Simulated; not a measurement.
LiNbO2 (P6_3/mmc) from a database of computed structures, relaxed with r2SCAN. The symmetry is P6_3/mmc (No. 194, hexagonal); a = 2.903 Å, c = 10.435 Å in the conventional setting, 9.52 Å³ an atom. Li has 6 O at 2.11 Å; Nb has 6 O at 2.14 Å and 6 Nb at 2.90 Å; O has 3 Li at 2.11 Å and 3 Nb at 2.14 Å.

```
Li Nb O
1.0
     2.90324    0.00000    0.00000
    -1.45162    2.51428    0.00000
     0.00000    0.00000   10.43525
Li Nb O
2 2 4
Direct
  0.00000 0.00000 0.00000
  0.00000 0.00000 0.50000
  0.33333 0.66667 0.75000
  0.66667 0.33333 0.25000
  0.33333 0.66667 0.12318
  0.33333 0.66667 0.37682
  0.66667 0.33333 0.62318
  0.66667 0.33333 0.87682
```

4 runs of a PAW code on this cell differ in the functional (and in the settings that go with it). Levels are in eV from each run's valence top; v1 is the last filled band, c1 the first empty one.

Run A, mean stress -3.4 GPa (compression positive):
```
point     v4     v3     v2     v1    c1    c2
    Γ  -5.01  -4.37  -0.47   0.00  3.11  3.11
    M  -5.13  -4.80  -1.46  -1.14  4.48  5.14
    K  -5.24  -5.24  -0.65  -0.61  3.48  3.48
```

Run B, mean stress 0.0 GPa (compression positive):
```
point     v4     v3     v2     v1    c1    c2
    Γ  -4.52  -3.84  -0.44   0.00  1.84  1.84
    M  -4.58  -4.26  -1.25  -0.97  3.09  3.70
    K  -4.66  -4.66  -0.62  -0.59  2.29  2.29
```

Run C, mean stress -3.6 GPa (compression positive):
```
point     v4     v3     v2     v1    c1    c2
    Γ  -4.96  -4.32  -0.45   0.00  2.41  2.41
    M  -5.08  -4.74  -1.41  -1.10  3.76  4.42
    K  -5.18  -5.18  -0.63  -0.59  2.80  2.80
```

Run D, mean stress +3.9 GPa (compression positive):
```
point     v4     v3     v2     v1    c1    c2
    Γ  -4.33  -3.65  -0.43   0.00  1.66  1.66
    M  -4.38  -4.07  -1.25  -0.97  2.67  3.48
    K  -4.46  -4.46  -0.60  -0.56  2.13  2.13
```

Problem. Match the runs to PBE, r2SCAN, HSE06, PBE0.

Solution. A is PBE0, B is r2SCAN, C is HSE06, D is PBE. In order of the gap: PBE 1.66, r2SCAN 1.84, HSE06 2.41, PBE0 3.11 eV. The stress vanishes for r2SCAN, which relaxed the cell.

Calculated for a static, non-magnetic cell.

Spin-orbit coupling is left out.

The program warns that its thresholds are loose for a hybrid's stress.

The meshes of the hybrids are coarse, so their gaps aren't converged to the digits shown.

Wall-clock times with 8 atoms in the input: PBE band structure, 4 s; r2SCAN single point, 5.8 s; PBE relaxation, 9.7 s; r2SCAN relaxation, 16 s; PBE0 single point, 37 s; HSE06 single point, 39 s. They ran on 4 threads of Arm Neoverse V2. Launch command: `dft run input.yaml --threads 4 --pin off --max-ram 6451MiB --backend cpu --events-out ev --progress --plain --runs-dir out`. Each time covers all that its run computed. The hosts were shared with other jobs. The program was a development build.
